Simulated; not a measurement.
## CuCl2 under changes of volume

One of the cells (46.505 Å³/atom); the others are scaled copies at fixed shape and fractional positions:

```
Cu Cl
1.0
    -2.25486    2.25486    6.85990
     2.25486   -2.25486    6.85990
     2.25486    2.25486   -6.85990
Cu Cl
1 2
Direct
  0.00000 0.00000 0.00000
  0.00000 0.50000 0.50000
  0.50000 0.00000 0.50000
```

Measurements of this composition are mostly on another form, of space group No. 12.

| Quantity | Value |
| --- | --- |
| Program | unnamed code |
| Functional | PBEsol |
| Potentials or basis | all-electron LAPW, scalar-relativistic |
| Cutoff | 310 eV (chosen from the basis error) |
| Basis error allowed | 0.001 eV/atom |
| k mesh | 8 × 8 × 8 |
| Occupations | fermi-dirac, width 0.05 eV |
| Spin | no spin polarisation |

| volume (Å³/atom) | energy over the lowest point (meV/atom) | pressure (GPa) |
| --- | --- | --- |
| 43.714 | ? | ? |
| 44.644 | 0.00 | 0.0 |
| 45.574 | 1.36 | -0.5 |
| 46.505 | 5.41 | -0.9 |
| 47.435 | 11.86 | -1.3 |
| 48.365 | 20.42 | -1.6 |
| 49.295 | 30.85 | -1.9 |

What does the run at 43.714 Å³/atom give?

Energy over the lowest point 1.69 meV/atom; pressure 0.6 GPa.

Worked out: A Birch-Murnaghan fit of order 3 (a polynomial in V^(-2/3)) to the other rows has its minimum at 44.68 Å³/atom with B0 = V·E''(V) = 25 GPa and B' = 4.8 at fixed shape and positions, which overstates the stiffness. It gives 1.69 meV/atom at 43.714 Å³/atom, against the run's 1.69, and -dE/dV = 0.6 GPa, against 0.6.

Energies are extrapolated to zero smearing.

Caveats: an odd number of electrons without spin polarisation forces a metal; a magnetic or distorted state may lie lower; the run has no spin polarisation.

Time and hardware: 7 timed runs behind this (PBEsol single point; inputs of 3 atoms) took 35 to 38 s of wall time each (median 36 s), on 2 threads of Arm Neoverse V1. Launch command: `dft run input.yaml --threads 2 --pin off --max-ram 8192MiB --backend cpu --events-out ev --progress --plain --runs-dir out`. The hosts were shared, and the program was a development build.
